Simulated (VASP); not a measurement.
# MgTi under changes of volume

One of the cells (20.077 Å³/atom); the others are scaled copies at fixed shape and fractional positions:

```
Ti Mg
1.0
     4.86854    0.00000    0.00000
     0.00000    6.25178    0.00000
     0.00000    0.00000    5.27688
Ti Mg
4 4
Direct
  0.50000 0.78582 0.85395
  0.50000 0.21418 0.85395
  0.50000 0.00000 0.31442
  0.00000 0.00000 0.99410
  0.50000 0.50000 0.34056
  0.00000 0.76589 0.49809
  0.00000 0.50000 0.98018
  0.00000 0.23411 0.49809
```

The cell comes from a database or a generator and needn't be the stable form of this composition.

| Property | Result |
| --- | --- |
| Program | VASP 6.6.1 |
| Functional | PBE |
| Potentials or basis | VASP PAW PBE potentials, release 64 (Ti_sv, Mg) |
| Cutoff | 520 eV |
| k mesh | 6 × 5 × 5 |
| Occupations | fermi-dirac, width 0.05 eV |
| Spin | no spin polarisation |

```tsv
volume (Å³/atom)	energy over the lowest point (meV/atom)	pressure (GPa)	largest force (eV/Å)
18.502	15.44	4.8	0.211
18.896	?	?	?
19.289	0.34	1.5	0.062
20.077	0.00	-1.2	0.126
20.470	4.56	-2.4	0.201
20.864	11.90	-3.5	0.272
```

What does the run at 18.896 Å³/atom give?

Energy over the lowest point 5.87 meV/atom; pressure 3.0 GPa; largest force 0.121 eV/Å.

Worked out: A Birch-Murnaghan fit of order 3 (a polynomial in V^(-2/3)) to the other rows has its minimum at 19.70 Å³/atom with B0 = V·E''(V) = 68 GPa and B' = 3.7 at fixed shape and positions, which overstates the stiffness. It gives 5.86 meV/atom at 18.896 Å³/atom, against the run's 5.87, and -dE/dV = 3.0 GPa, against 3.0.

Energies are extrapolated to zero smearing.

Time and hardware: 6 timed runs behind this (PBE equation of state; inputs of 8 atoms) needed 4.1 to 4.9 min of wall time each (median 4.3 min), on one MPI rank of Intel Xeon Platinum 8259CL (Skylake/Cascade Lake). Launch command: `mpirun -np 1 vasp_std > vasp.out`. The hosts were shared, so the times are rough.
